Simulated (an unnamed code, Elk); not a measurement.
Files that Elk wrote for KCl, in atomic units. Computed with DFT, PBE, all-electron APW+lo, Dirac cores, scalar-relativistic bands (Elk 11.2.3 with local patches).

```
CELL_PARAMETERS angstrom
3.63400 0.00000 0.00000
0.00000 3.63400 0.00000
0.00000 0.00000 3.63400
ATOMIC_POSITIONS crystal
K 0.00000 0.00000 0.00000
Cl 0.50000 0.50000 0.50000
```

The cell is COD entry 1000050, as deposited and not checked against the literature; nothing was relaxed.

Numerical set-up: a Γ-centred 7×7×7 k mesh, Fermi–Dirac smearing of 0.0136 eV, R·Kmax = 8 on the mean sphere radius, lmax = 10, no spin polarisation; local orbitals for empty d or f shells were added to the species files; the unnamed code's LAPW agrees with Elk's plain run of this crystal within 0.15 eV in the gap (where the two part, Elk's levels and gaps are left out).

EVALCORE.OUT

```
Species :    1 (K), atom :    1
 n =  1, l =  0, k =  1 :   -129.0882717    
 n =  2, l =  0, k =  1 :   -12.64882174    
 n =  2, l =  1, k =  1 :   -10.02642161    
 n =  2, l =  1, k =  2 :   -9.920136549    
Species :    2 (Cl), atom :    1
 n =  1, l =  0, k =  1 :   -100.7082826    
 n =  2, l =  0, k =  1 :   -8.899197512    
 n =  2, l =  1, k =  1 :   -6.696017468    
 n =  2, l =  1, k =  2 :   -6.633681743
```

LINENGY.OUT

```
Species : 1 (K), atom : 1
 APW functions :
  l = 0, energy derivative = 0 :   0.1500000000    
  l = 1, energy derivative = 0 :   0.1500000000    
  l = 2, energy derivative = 0 :   0.1500000000    
  l = 3, energy derivative = 0 :   0.1500000000    
  l = 4, energy derivative = 0 :   0.1500000000    
  l = 5, energy derivative = 0 :   0.1500000000    
  l = 6, energy derivative = 0 :   0.1500000000    
  l = 7, energy derivative = 0 :   0.1500000000    
  l = 8, energy derivative = 0 :   0.1500000000    
  l = 9, energy derivative = 0 :   0.1500000000    
  l = 10, energy derivative = 0 :   0.1500000000    
 local-orbital functions :
  l.o. = 1, l = 0, energy derivative = 0 :   0.1500000000    
  l.o. = 1, l = 0, energy derivative = 1 :   0.1500000000    
  l.o. = 2, l = 1, energy derivative = 0 :   0.1500000000    
  l.o. = 2, l = 1, energy derivative = 1 :   0.1500000000    
  l.o. = 3, l = 0, energy derivative = 0 :   0.1500000000    
  l.o. = 3, l = 0, energy derivative = 0 :  -0.9566957012    
  l.o. = 4, l = 1, energy derivative = 0 :   0.1500000000    
  l.o. = 4, l = 1, energy derivative = 0 :  -0.3242927178    
  l.o. = 5, l = 2, energy derivative = 0 :   0.3000000000    
  l.o. = 5, l = 2, energy derivative = 1 :   0.3000000000    
  l.o. = 6, l = 2, energy derivative = 0 :   0.3000000000    
  l.o. = 6, l = 2, energy derivative = 1 :   0.3000000000    
  l.o. = 6, l = 2, energy derivative = 2 :   0.3000000000    
Species : 2 (Cl), atom : 1
 APW functions :
  l = 0, energy derivative = 0 :   0.1500000000    
  l = 1, energy derivative = 0 :   0.1500000000    
  l = 2, energy derivative = 0 :   0.1500000000    
  l = 3, energy derivative = 0 :   0.1500000000    
  l = 4, energy derivative = 0 :   0.1500000000    
  l = 5, energy derivative = 0 :   0.1500000000    
  l = 6, energy derivative = 0 :   0.1500000000    
  l = 7, energy derivative = 0 :   0.1500000000    
  l = 8, energy derivative = 0 :   0.1500000000    
  l = 9, energy derivative = 0 :   0.1500000000    
  l = 10, energy derivative = 0 :   0.1500000000    
 local-orbital functions :
  l.o. = 1, l = 0, energy derivative = 0 :   0.1500000000    
  l.o. = 1, l = 0, energy derivative = 1 :   0.1500000000    
  l.o. = 2, l = 1, energy derivative = 0 :   0.1500000000    
  l.o. = 2, l = 1, energy derivative = 1 :   0.1500000000    
  l.o. = 3, l = 0, energy derivative = 0 :   0.1500000000    
  l.o. = 3, l = 0, energy derivative = 0 :  -0.2961700508    
  l.o. = 4, l = 2, energy derivative = 0 :   0.3000000000    
  l.o. = 4, l = 2, energy derivative = 1 :   0.3000000000    
  l.o. = 5, l = 2, energy derivative = 0 :   0.3000000000    
  l.o. = 5, l = 2, energy derivative = 1 :   0.3000000000    
  l.o. = 5, l = 2, energy derivative = 2 :   0.3000000000
```

(1) The reference level, the valence-band top, lies at 0.05318 Ha. How far below it, in eV, is the 1s level of the first atom?

## Answers

(1) 3514.1 eV.

Wall times with 2 atoms in the input: unnamed code, 4.8 s on one thread (processor not recorded). The times give a sense of scale. Some hosts were shared, so the times are rough. The unnamed code was a development build.
